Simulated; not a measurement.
Input and command of a plane-wave DFT calculation:

```yaml
crystal:
  lattice:
    - [3.808567891, -0.0030870396, 0.007263311]
    - [0.0026224018, 1.8199649494, 2.1475930636]
    - [0.0055586588, -1.7765720883, 2.1109497131]
  atoms:
    - { symbol: Ti, position: [0.0248639739, 0.0005862873, 0.0411108888] }
    - { symbol: Si, position: [0.4851258385, 0.5843393689, 0.5732302713] }
basis:
  ecutwfc: 250
kpoints:
  mp_grid: { grid: [8, 10, 10] }
hamiltonian:
  xc: r2scan
scf:
  occupations: { method: gaussian, width: 0.1 }
output:
  forces: true
  stress: true
  eigenvalues: true
```

```bash
dft run input.yaml --threads 1 --pin off --max-ram 2560MiB --backend cpu --events-out ev --progress --plain --runs-dir out
```

Processor: Oxide Virtual Turin-like Processor (Zen 5), 1 thread, on a host shared with other jobs.

**Question.** How long does it run, and how much memory does it take?

**Answer.** About 6.1 s on 1 thread of Oxide Virtual Turin-like Processor (Zen 5) (shared host), peak memory 0.45 GiB. It solves 12 bands at 404 k points (the mesh reduced by symmetry) with about 261 plane waves, in 7 SCF iterations.
